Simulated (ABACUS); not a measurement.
# ThP in ABACUS: convergence with k mesh

Input of the first run (k mesh 1 × 1 × 1); the others differ in this setting and in those tied to it:

File INPUT:

```
INPUT_PARAMETERS
suffix              ThP
calculation         scf
basis_type          lcao
pseudo_dir          ./
orbital_dir         ./
symmetry            1
dft_functional      pz
ecutwfc             123
pseudo_rcut         10
nspin               1
nbands              22
ks_solver           genelpa
smearing_method     fd
smearing_sigma      0.00734986
scf_thr             1e-07
scf_nmax            100
mixing_type         broyden
mixing_beta         0.7
cal_force           1
cal_stress          1
out_mul             1
```

The input STRU:

```
ATOMIC_SPECIES
Th 232.0377 Th.upf
P 30.9738 P.upf

NUMERICAL_ORBITAL
Th_confined-atom_8au_4s3p3d2f.orb
P_confined-atom_7au_2s2p1d.orb

LATTICE_CONSTANT
1.8897261246

LATTICE_VECTORS
0.0000000000 2.9120000000 2.9120000000
2.9120000000 0.0000000000 2.9120000000
2.9120000000 2.9120000000 0.0000000000

ATOMIC_POSITIONS
Direct

Th
0.0
1
0.5000000000 0.5000000000 0.5000000000 1 1 1

P
0.0
1
0.0000000000 0.0000000000 0.0000000000 1 1 1
```

Contents of KPT:

```
K_POINTS
0
Gamma
1 1 1 0 0 0
```

Potentials or basis: PseudoDojo NC SR 0.4.1 LDA standard, unnamed-code NC actinides, DZP LCAO (the cutoffs set its grid).

Launch:

```sh
$ OMP_NUM_THREADS=1 mpirun -np 4 abacus > log
```

Hardware: 4 MPI ranks on Intel(R) Xeon(R) Platinum 8375C CPU @ 2.90GHz (Ice Lake), on a shared host.

Q: The values tried are 1 × 1 × 1, 2 × 2 × 2, 3 × 3 × 3, 4 × 4 × 4, 5 × 5 × 5, 6 × 6 × 6, 7 × 7 × 7, 9 × 9 × 9, 10 × 10 × 10, loosest first. From which on does the pressure stay within 0.1 GPa of the tightest run that finished?

A: From 6 × 6 × 6 on.

```tsv
k mesh	energy less the tightest run, at zero smearing (meV/atom)	pressure (GPa)	SCF cycles	CPU time (s)
1 × 1 × 1	4452.47	14.54	10	53
2 × 2 × 2	85.90	-2.67	9	45
3 × 3 × 3	77.98	-2.67	9	47
4 × 4 × 4	-10.57	-3.69	9	45
5 × 5 × 5	-12.72	-3.64	9	47
6 × 6 × 6	-6.34	-3.45	9	50
7 × 7 × 7	3.20	-3.42	9	48
9 × 9 × 9	-4.70	-3.51	9	54
10 × 10 × 10	0.00	-3.47	9	49
```

Not settled before the last step: the energy (to 1 meV/atom). Meshes of other sizes hit other points, so gaps and Fermi surfaces needn't settle smoothly. The tightest run that finished is the yardstick and may itself not be fully converged.

Caveat, for the tightest run too: the atomic orbitals were generated for these runs and aren't a published set; spin-orbit coupling is left out, which moves the levels of the heavy elements; the basis of atomic orbitals isn't converged, which shifts pressures, moduli and gaps.
